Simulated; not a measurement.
Crystal: LaP.

```
La P
1.0
     0.00000    3.01250    3.01250
     3.01250    0.00000    3.01250
     3.01250    3.01250    0.00000
La P
1 1
Direct
  0.00000 0.00000 0.00000
  0.50000 0.50000 0.50000
```

* Program: an electronic-structure code
* Task: relaxation of cell and atoms
* Functional: LDA
* Potentials or basis: built-in PAW
* Cutoff: 420 eV (not typed: the program's choice for these potentials)
* k mesh: 8 × 8 × 8
* Occupations: gaussian, width 0.01 eV
* Spin: no spin polarisation
* Hubbard terms: La f U = 8 eV

At the start: volume 27.34 Å³/atom.

Task: How do energy, volume and symmetry change on relaxing?

Result: It ends after 4 steps and the volume is 26.52 Å³/atom (-3.0 %); space group Fm-3m (No. 225, to 0.05 Å).

Step by step:
| step | energy change (eV) | largest force (eV/Å) | volume (Å³) |
| --- | --- | --- | --- |
| 1 | 0.0000 | 0.0000 | 54.68 |
| 2 | -0.0124 | 0.0000 | 53.10 |
| 3 | -0.0124 | 0.0000 | 53.04 |
| 4 | -0.0122 | 0.0000 | 53.04 |

Final structure:
```
CELL_PARAMETERS angstrom
0.00000 2.98208 2.98208
2.98208 0.00000 2.98208
2.98208 2.98208 0.00000
ATOMIC_POSITIONS crystal
La 0.00000 0.00000 0.00000
P 0.50000 0.50000 0.50000
```

Caveat: the magnetic or orbital state may not be the lowest; the plane-wave basis is chosen anew once the cell has moved, so the energies of steps on either side of that aren't comparable; U without spin polarisation on a metal has little footing; the PAW data sets come from PBE, with cores solved anew for the run's functional, which leaves a small shift of forces and pressure; the U is typed as a test and isn't derived for this compound.

A run of the LDA+U cell relaxation behind this (2 atoms in its input) took 14 s of wall time on one thread of Intel Xeon at 2.3 GHz, with a peak memory of 0.4 GiB. Command: `dft run input.yaml --threads 1 --pin off --max-ram 3584MiB --backend cpu --events-out ev --progress --plain --runs-dir out`. The host was shared, so the time is rough. The program was a development build.
